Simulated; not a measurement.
**GdTaO4**

Level of theory: DFT, r²SCAN, scalar-relativistic, collinear spin; plane waves to 500 eV with PAW datasets, 4×4×4 k-mesh, Gaussian smearing of 0.05 eV. The datasets are the program's generated set soft_2.

```
CELL_PARAMETERS angstrom
5.13241 0.00000 0.60167
0.00000 5.51618 0.00000
-0.00040 0.00000 5.35619
ATOMIC_POSITIONS crystal
Gd 0.50000 0.23416 0.25000
Gd 0.50000 0.76584 0.75000
Ta 0.00000 0.69123 0.25000
Ta 0.00000 0.30877 0.75000
O 0.22867 0.56302 0.49217
O 0.77133 0.56302 0.00783
O 0.77133 0.43698 0.50783
O 0.22867 0.43698 0.99217
O 0.24659 0.91220 0.10407
O 0.75341 0.91220 0.39593
O 0.75341 0.08780 0.89593
O 0.24659 0.08780 0.60407
```

The chain of runs began from a cell as deposited in COD, expanded in volume. The relaxed cell keeps the space group but stands far from the database's in volume, proportions or bond lengths, so the results may not describe the measured structure. The database's entry of this formula in the relaxed cell's space group, P2/c, has axes of 5.168 × 5.356 × 5.506 Å and 12.61 Å³/atom (1981), the relaxed one 5.168 × 5.356 × 5.516 Å and 12.64.

Magnetic state: ferromagnetic, site spin moments Gd 6.87 μB.

Cell and atoms are those of this level's equilibrium.

The cell has space group P2/c (read at 0.01 Å). In it the stress is -0.10, -0.09, -0.08, 0.00, 0.00, 0.00 GPa and the largest force component 0.004 eV/Å. Each change below starts from this cell, without further relaxation. Stress is in GPa, positive in compression, in the order xx, yy, zz, yz, xz, xy; energies are counted from the cell above.

Question: What happens when atom 6 (O) is moved by 0.05 Å along x?

Answer: The energy changes by 17.8 meV per cell, and the force on it along the shift is -0.719 eV/Å (−F/u = 14.37 eV/Å²). Stress: 0.87, 0.11, 0.24, 0.19, 0.21, -0.18. The gap on the mesh goes from 4.55 eV to 4.53 eV.
```tsv
atom	Fx (eV/Å)	Fy	Fz
Gd1	-0.034	-0.029	0.022
Gd2	0.001	0.000	0.014
Ta3	0.250	0.130	0.232
Ta4	0.088	-0.003	-0.036
O5	0.061	-0.036	0.036
O6	-0.719	0.007	-0.315
O7	-0.038	0.009	0.006
O8	0.354	-0.084	0.048
O9	0.070	0.032	-0.018
O10	-0.067	0.021	0.012
O11	-0.034	0.007	0.013
O12	0.068	-0.053	-0.015
```
In a harmonic crystal the energy would rise by −½F·u = ½ × 14.37 × 0.05² eV = 18.0 meV, which matches.

Question: What stress follows from an engineering strain of 2 % in xx, atoms carried along?

Answer: -8.03, -3.17, -2.91, 0.00, 0.48, 0.00 GPa; the energy changes by 77.6 meV per cell. The gap on the mesh goes from 4.55 eV to 4.48 eV.
| atom | Fx (eV/Å) | Fy | Fz |
| --- | --- | --- | --- |
| Gd1 | 0.000 | -0.014 | 0.000 |
| Gd2 | 0.000 | 0.014 | 0.000 |
| Ta3 | 0.000 | 0.306 | 0.000 |
| Ta4 | 0.000 | -0.306 | 0.000 |
| O5 | -0.340 | -0.029 | -0.079 |
| O6 | 0.340 | -0.029 | 0.079 |
| O7 | 0.340 | 0.029 | 0.079 |
| O8 | -0.340 | 0.029 | -0.079 |
| O9 | -0.257 | -0.243 | 0.120 |
| O10 | 0.257 | -0.243 | -0.120 |
| O11 | 0.257 | 0.243 | -0.120 |
| O12 | -0.257 | 0.243 | 0.120 |
The change of the stress over the strain gives a clamped-atom stiffness of about 396 GPa for this component, a secant value that lies under the elastic constant in tension and over it in compression, by several per cent for each per cent of strain.
In a harmonic crystal the energy would rise by V(½Cε² − σ₀ε), with σ₀ the stress of the unstrained cell, = 76.9 meV, which matches.

Question: All atoms and the cell are disturbed at random:
```xyz
12
Lattice="5.0774 0.0071 0.6328 0.0017 5.4465 0.0499 0.0265 0.0485 5.4036" Properties=species:S:1:pos:R:3 pbc="T T T"
Gd    2.4914    1.3026    1.7091
Gd    2.6270    4.1072    4.4041
Ta    0.0228    3.8878    1.4232
Ta   -0.0181    1.6752    4.0681
O     1.1459    3.0932    2.7862
O     3.9097    3.1180    0.5975
O     3.8459    2.4217    3.2608
O     1.2063    2.4168    5.4496
O     1.2764    4.8702    0.7589
O     3.7698    4.9481    2.6247
O     3.8501    0.5357    5.4055
O     1.4294    0.6286    3.3973
```
Give the energy change, the stress and the forces.

Answer: 1174.4 meV per cell; stress 10.47, 10.54, 3.80, -5.11, -7.88, 2.51 GPa. The gap on the mesh goes from 4.55 eV to 4.36 eV.
```
atom  Fx (eV/Å)      Fy      Fz
 Gd1      0.778   1.046  -1.266
 Gd2     -0.908   0.297   0.133
 Ta3     -2.084  -5.666  -0.748
 Ta4      1.451   2.126  -0.201
  O5      0.122   0.424   0.568
  O6      0.456  -0.380  -0.332
  O7      0.717  -0.744   0.965
  O8     -0.374  -0.377   0.157
  O9      3.063   3.699  -1.644
 O10     -0.905   2.210   1.120
 O11     -0.244  -1.243  -0.255
 O12     -2.072  -1.392   1.503
```

Semilocal functionals without a U place occupied f levels too high and empty ones too low, so gaps that touch them come out too small. These numbers lack spin–orbit coupling. The run wasn't fully tested for a lower electronic state. Site moments are of spin, integrated over atomic spheres.

Run times: 4 timed runs behind this (inputs of 12 atoms) needed 40 s to 1.7 min of wall time each, on 4 threads of Intel Xeon Platinum 8259CL (Skylake/Cascade Lake). Launch command: `dft run input.yaml --threads 4 --pin off --max-ram 8192MiB --backend cpu --events-out ev --progress --plain --runs-dir out`. The hosts were shared, and the program was a development build.
